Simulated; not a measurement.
## What moves the field gradients of Li2Sn5?

Cell of run 1: a computed structure from the Materials Project (it need not be an observed phase), taken as it stands.

Space group P4/mbm (No. 127); a = 10.2924, c = 3.1072 Å.

```csv
site,Wyckoff,site symmetry,x,y,z
Li,4h,m.2m,0.8238,0.3238,0.5000
Sn5,8i,m..,0.7937,0.0720,0.0000
Sn9,2d,m.mm,0.0000,0.5000,0.0000
```

One atom of each set is listed.

Relaxed positions (PBE, cell held):

Li (0.8254, 0.3254, 0.5000)
Sn5 (0.7953, 0.0685, 0.0000)
Sn9 (0.0000, 0.5000, 0.0000)

All runs are DFT with the program (plane waves and PAW, scalar-relativistic unless spin–orbit coupling is named, Γ-centred meshes, Fermi–Dirac smearing where given) in this cell.

Run 1: PBE, atoms as given; 420 eV, 4×4×11 k-points, smearing 0.05 eV.
Run 2: PBE, atoms relaxed; 420 eV, 4×4×11 k-points, smearing 0.05 eV.
Run 3: r2SCAN, at the relaxed atoms; 500 eV, 4×4×11 k-points, smearing 0.05 eV.
Run 4: PBE, gradients read without the response of the cores, at the relaxed atoms; 420 eV, 4×4×11 k-points, smearing 0.05 eV.

| run | Sn5 V_zz (η) | Sn9 V_zz (η) |
| --- | --- | --- |
| 1 | 6.48 (0.05) | 7.86 (0.91) |

The results of the other runs, out of order. V_zz in 10²¹ V/m²; 2 of the 3 sets of like atoms are followed.

```csv
result,Sn5 V_zz (η),Sn9 V_zz (η)
A,6.06 (0.10),8.71 (0.82)
B,5.70 (0.11),8.18 (0.83)
C,6.67 (0.14),9.69 (0.90)
```

(1) Which result belongs to which run?

## Answers

(1) A is run 2, B is run 4, C is run 3. Taken one at a time, the functional (r2SCAN with its higher cutoff) moves the tensors on these sites by up to 1.26 (largest principal value of the change, on Sn9), the positions of the atoms (as given or relaxed) by 0.87 (Sn5), the response of the cores by 0.53 (Sn9). Without a gap such differences can lie within the error of the k-mesh, so this order isn't firm.

Without spin–orbit coupling (the program notes it for Sn) the gradients can shift by some per cent, and by up to a factor of two, as the program warns. With these PAW files V_zz is typically within 2 to 3 % of all-electron values, but misses above 10 % occur on Sn. In runs 1, 2, 3, 4 there is no gap above 0.1 eV, so the gradients can move by 10 % or more with the k-mesh.

Timing: 4 timed runs behind this (inputs of 14 atoms) took 2.4 to 5.2 min of wall time each, on one thread of Arm Neoverse V1. Launch command: `dft run input.yaml --threads 1 --pin off --max-ram 3072MiB --backend cpu --events-out ev --progress --plain --runs-dir out`. The hosts were shared with other jobs. The program was a development build.
